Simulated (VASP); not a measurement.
**InTe: single point with PBE**

Crystal: InTe.

```
Te In
1.0
     0.00000    3.12053    3.12053
     3.12053    0.00000    3.12053
     3.12053    3.12053    0.00000
Te In
1 1
Direct
  0.50000 0.50000 0.50000
  0.00000 0.00000 0.00000
```

The cell isn't the ideal one: volume scaled by 1.04.

```json
{
  "Program": "VASP 6.6.1",
  "Task": "single point",
  "Functional": "PBE",
  "Potentials or basis": "VASP PAW PBE potentials, release 64 (Te, In_d)",
  "Cutoff": "520 eV",
  "k mesh": "8 × 8 × 8",
  "Occupations": "fermi-dirac, width 0.05 eV",
  "Spin": "no spin polarisation",
  "Dipole correction": "no",
  "Further INCAR settings": "ALGO = Normal; EDIFF = 1e-06; NBANDS = 16"
}
```

* Pressure: 1.1 GPa
* Band gap on the k mesh: none (metal or under the smearing width)

Levels at points of the mesh, in eV from the Fermi level:
```tsv
k point	band 7	band 8	band 9	band 10	band 11	band 12	band 13	band 14
(0.00, 0.00, 0.00)	-2.44	-1.63	-1.63	-1.63	5.16	5.16	5.16	5.50
(0.50, 0.00, 0.00)	-6.82	-1.40	-1.40	1.10	1.90	1.94	1.94	8.51
(0.50, 0.50, 0.00)	-5.07	-4.04	-3.18	-3.18	2.81	6.64	6.64	7.74
```

It took 32 s on 1 thread of AMD EPYC 7R13 Processor (Zen 3), on a shared host, peak memory 0.18 GiB.

Spin-orbit coupling is left out, which matters for the levels of Te.
